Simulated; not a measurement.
Crystal: SnAs.

```
CELL_PARAMETERS angstrom
0.00000 2.84050 2.84050
2.84050 0.00000 2.84050
2.84050 2.84050 0.00000
ATOMIC_POSITIONS crystal
Sn 0.00000 0.00000 0.00000
As 0.50000 0.50000 0.50000
```

Base run:

- Program: an electronic-structure code
- Functional: PBE
- Potentials or basis: built-in PAW
- Cutoff: 250 eV
- Density cutoff: 1000 eV
- k mesh: 8 × 8 × 8
- Occupations: fermi-dirac, width 0.05 eV
- Spin: no spin polarisation

Its results: band gap on the k mesh none (metal or under the smearing width); pressure 6.2 GPa.

Problem. The run is repeated on the same cell with these changes: potentials or basis from built-in PAW to built-in PAW earlier set; cutoff from 250 eV to 640 eV (not typed: the program's choice for these potentials); valence electrons from 29 to 37. What comes out?

Solution. Band gap on the k mesh none (metal or under the smearing width); pressure 4.9 GPa.

Caveats: the pressure holds a Pulay correction of +32.6 GPa for the finite cutoff (some runs); the cutoff lies under the one recommended for these potentials (some runs); spin-orbit coupling is left out, which moves the levels of the heavy elements (some runs).

Wall times with 2 atoms in the input: PBE single point, 0.64 s; PBE band structure, 4.8 s. They ran on 2 threads of Arm Neoverse V1. The times give a sense of scale, and aren't a controlled comparison. The hosts were shared, and the program was a development build.
